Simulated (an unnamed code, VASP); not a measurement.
# Two plane-wave programs on Sn

```
Sn
1.0
    -1.89465    1.89465    1.89465
     1.89465   -1.89465    1.89465
     1.89465    1.89465   -1.89465
Sn
1
Direct
  0.00000 0.00000 0.00000
```

This isn't the form of Sn at room conditions, which is tetragonal (white tin).

Alike in both runs: task relaxation of cell and atoms; functional PBE; k mesh 10 × 10 × 10; occupations fermi-dirac, width 0.05 eV; no spin polarisation.

```csv
,VASP,unnamed code
version,VASP 6.6.1,unnamed code
potentials or method,"VASP PAW PBE potentials, release 54 (Sn_d)",unnamed-code PAW
plane-wave cutoff (eV),600,420
valence electrons in the cell,14,14
```

|  | VASP | unnamed code | unnamed code less VASP |
| --- | --- | --- | --- |
| gap on the k mesh at the Fermi level, each at its own relaxed structure (eV) | none | none | - |
| relaxed volume (Å³/atom) | 27.59 | 27.58 | -0.009 |
| relaxed cell length with the largest relative difference (Å) | 3.297 | 3.297 | -0.0004 |

A gap of «none» marks a metal or a gap that the smearing closes.

Caveats: the plane-wave basis is chosen anew once the cell has moved, so the energies of steps on either side of that aren't comparable (unnamed code).

Time and hardware:

|  | VASP | unnamed code |
| --- | --- | --- |
| wall time | not given | 2 s |
| run on | 1 core | 2 threads |
| processor | Intel Xeon Platinum 8175M (Skylake/Cascade Lake) | Arm Neoverse V1 |
| launch command | `mpirun -np 1 vasp_std > vasp.out` | `dft run input.yaml --threads 2 --pin off --max-ram 5632MiB --backend cpu --events-out ev --progress --plain --runs-dir out` |

Each run was timed once on a host shared with other jobs, which can slow it. The unnamed code's time covers its whole relaxation, of 3 steps. The unnamed code was a development build.
